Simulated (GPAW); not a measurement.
CoH in GPAW: convergence with basis set

Crystal: CoH.

```
Co H
1.0
     0.00000    1.84296    1.84296
     1.84296    0.00000    1.84296
     1.84296    1.84296    0.00000
Co H
1 1
Direct
  0.00000 0.00000 0.00000
  0.50000 0.50000 0.50000
```

The cell comes from a database or a generator and needn't be the stable form of this composition.

| Property | Result |
| --- | --- |
| Program | GPAW 26.7.0 |
| Task | convergence study |
| Functional | PBE |
| Potentials or basis | GPAW PAW data sets (gpaw-data 1.2.1) |
| Basis | lcao:sz(dzp) |
| Grid spacing | 0.16 Å |
| k mesh | 12 × 12 × 12 |
| Occupations | fermi-dirac, width 0.05 eV |
| Spin | collinear spin, ferromagnetic start |
| Starting moments | [2.0, 0.0] μB |

These are the settings of the first run; the series varies basis set, with any setting tied to it.

Hardware: 1 thread of Arm Neoverse V1, with other jobs on the host.

```tsv
basis set	energy less the tightest run, at zero smearing (meV/atom)	largest site moment (μB)	SCF cycles	CPU time (s)	peak memory (GiB)
lcao:sz(dzp)	2358.77	1.15	11	42	0.13
lcao:szp(dzp)	893.40	1.18	11	180	0.14
lcao:dz(dzp)	546.61	1.20	11	58	0.14
lcao:dzp	236.65	1.20	11	210	0.15
fd	-75.92	1.23	14	60	0.22
pw	0.00	1.23	12	23	0.14
```

Against the tightest run, the largest site moment stays within 0.02 μB from fd on. Not settled before the last step: the energy (to 1 meV/atom). The tightest run that finished is the yardstick and may itself not be fully converged.
